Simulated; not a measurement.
Theory: DFT PBE, scalar-relativistic, plane waves, PAW. All cells share a 420 eV cutoff and Γ-centred k meshes spaced about 0.3 Å⁻¹ or finer (0.25 for metals, 2π included). Collinear spin where magnetic atoms keep a moment. Cell and atoms relax within the symmetry of the start, first on a coarse mesh.

One candidate of a structure search for Fe₂As was a random cell (P-3m1), with a guessed size and parallel starting moments:

```
Fe As
1.0
     3.73600    0.00000    0.00000
    -1.86800    3.23547    0.00000
     0.00000    0.00000    4.24423
Fe As
2 1
Direct
  0.33333 0.66667 0.85646
  0.66667 0.33333 0.14354
  0.00000 0.00000 0.00000
```

Question: Where does the relaxation end?

Answer: It goes from P-3m1 at 17.1 Å³/atom to P-3m1 at 12.5 Å³/atom, with ferromagnetic moments up to 1.8 μB. Conventional cell: a = 3.944 Å, c = 2.784 Å. Around Fe lie 3 As at 2.39 Å, 8 Fe at 2.64–2.78 Å and 3 As at 3.07 Å; As is surrounded by 6 Fe at 2.39 Å, 2 As at 2.78 Å and 6 Fe at 3.07 Å.

```xyz
3
Lattice="3.9440 0.0000 0.0000 -1.9720 3.4156 0.0000 0.0000 0.0000 2.7839" Properties=species:S:1:pos:R:3 pbc="T T T"
Fe    0.0000    2.2771    2.0637
Fe    1.9720    1.1385    0.7202
As    0.0000    0.0000    0.0000
```

Question: Compare it with the best structure found for Fe₂As at this level.

Answer: It lies 173 meV/atom above the lowest cell, into which a cell as deposited in COD also relaxes. That cell is of the Cu2Sb type. Space group P4/nmm (No. 129), tetragonal, a = 3.672 Å, c = 5.770 Å. Around Fe on a site of symmetry -4m2 lie 4 As at 2.39 Å and 8 Fe at 2.58–2.60 Å; around Fe on a site of symmetry 4mm lie 1 As at 2.42 Å, 4 Fe at 2.58 Å and 4 As at 2.61 Å; As has 5 Fe at 2.39–2.42 Å and 4 Fe at 2.61 Å. Counting As atoms around Fe (those within 1.25 times the shortest such distance or 1.15 times the sum of covalent radii; a slash parts the counts of unlike sites), the guess's end has Fe 3 and the lowest cell has Fe 4/5. The lowest cell has 13.0 Å³/atom and no gap on its mesh; the guess's end has none either.

Another magnetic order may lie lower. The guess's end is held by its symmetry and can be a saddle point. Forms with larger cells weren't tried and may lie lower. Some structure types and database cells were kept out of the candidates from the start, so a known form may be missing.

Cost: 5 of the runs behind this (PBE cell relaxation; inputs of 3 to 6 atoms) took 2 to 7.5 min of wall time each (median 7.4 min), on one thread of Intel Xeon at 2.7 GHz. Launch command: `dft run input.yaml --threads 1 --pin off --max-ram 2560MiB --backend cpu --events-out ev --progress --plain --runs-dir out`. The hosts were shared, so the times are rough. The program was a development build.
